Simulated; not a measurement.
**ZnNi (Pm-3m): energy against the cell's spin moment**

The source of the geometry is a structure as deposited in COD; atoms and cell stay fixed.

Functional, mesh and filling: PBE, 11×11×11 k mesh, Fermi–Dirac smearing of 0.05 eV. PAW means the program on its default frozen-core files; LAPW is all-electron LAPW. Site moments are integrated in spheres about the atoms, whose radii differ between the methods.

The reference run was typed so:

```yaml
crystal:
  lattice:
    - [2.9083, 0.0, 0.0]
    - [0.0, 2.9083, 0.0]
    - [0.0, 0.0, 2.9083]
  atoms:
    - { symbol: Zn, position: [0.5, 0.5, 0.5] }
    - { symbol: Ni, position: [0.0, 0.0, 0.0], spin: 1.5 }
magnetization:
  spin_polarized: true
kpoints:
  mp_grid: { grid: [11, 11, 11] }
scf:
  occupations: { method: fermi_dirac, width: 0.05 }
  lower_state_search: "off"
hamiltonian:
  xc: pbe
  pseudopotentials: { kind: paw }
output:
  forces: true
  stress: true
  eigenvalues: true
  populations: true
  dos: { projected: true, de: 0.1, e_range: [-8, 5] }
  write_density: true
  write_potential: true
  elf: true
  volumetric_format: npy
```

Command: `dft run input.yaml --threads 1 --pin off --max-ram 3072MiB --backend cpu --events-out ev --progress --plain --runs-dir out`

The input for «total moment held at 1 μB» by PAW differs from it in these lines, output keys apart:

```diff
-    - { symbol: Ni, position: [0.0, 0.0, 0.0], spin: 1.5 }
+    - { symbol: Ni, position: [0.0, 0.0, 0.0], spin: 1.0 }
+  initial_magnetization: 1.0
+  spin_locking: { lock_magnetization: hard }
```

The input for «total moment held at 1 μB» by LAPW differs from it in these lines, output keys apart:

```diff
-    - { symbol: Ni, position: [0.0, 0.0, 0.0], spin: 1.5 }
+    - { symbol: Ni, position: [0.0, 0.0, 0.0], spin: 1.0 }
+  initial_magnetization: 1.0
+  spin_locking: { lock_magnetization: hard }
-  pseudopotentials: { kind: paw }
+  pseudopotentials: { kind: all_electron, lapw: { basis_error: 0.001 } }
```

The total moment M of the cell is held by giving each spin its own Fermi level. Half their difference over μB is the field that would hold M, so μB·B = dF/dM. Energies count from each method's free run. The held moment starts spread evenly over Ni2.

**Question.** Does the cell keep a net moment when the moments are free, and how does its energy change with a held moment?

**Answer.** The free run has no net moment (M = 0.00 μB). 
| M (μB/cell) | ΔF PAW (meV/cell) | ΔF LAPW (meV/cell) | B, PAW (T) | largest site moment, PAW (μB) | pressure, PAW (GPa) |
| --- | --- | --- | --- | --- | --- |
| 0.00 | 0.0 | 0.0 | – | 0.00 | -2.5 |
| 0.10 | +0.2 | – | +110 | 0.10 | -2.5 |
| 0.20 | +2.2 | – | +722 | 0.20 | -2.4 |
| 0.35 | +22.2 | +21.8 | +4023 | 0.32 | -2.2 |
| 0.50 | +67.9 | – | +6301 | 0.45 | -1.5 |
| 0.75 | +186.0 | +184.8 | +9697 | 0.64 | -0.3 |
| 1.00 | +352.6 | +350.8 | +13845 | 0.82 | 1.2 |
| 1.40 | +783.7 | +781.5 | +23648 | 1.07 | 4.4 |

**Question.** Check μB·B = dF/dM between M = 0.75 and 1.00 μB with the PAW numbers.

**Answer.** ΔF/ΔM = +166.6 meV / 0.25 = +666.5 meV per μB, which is +11515 T with μB = 0.05788 meV/T. The mean of the two holding fields is +11771 T. The slope equals the mean of B over the step, so the two agree where B(M) is nearly straight between its ends, and here they lie within a tenth of each other.

Separate runs put a uniform field on the spins (g = 2):

```
field (T)  M PAW (μB/cell)  M LAPW (μB/cell)
      500            0.178             0.181
     1000            0.220             0.222
```

The runs typed with the search for lower states off end where their start leads. These are results for the start and cell typed. The real compound can order otherwise, in a larger cell, or not at all, since semilocal functionals at zero temperature often overstate magnetism.

Timing: 20 timed runs behind this (inputs of 2 atoms) needed 2.1 to 74 s of wall time each (median 6.1 s), on one thread of Arm Neoverse V1. The hosts were shared with other jobs. The program was a development build.
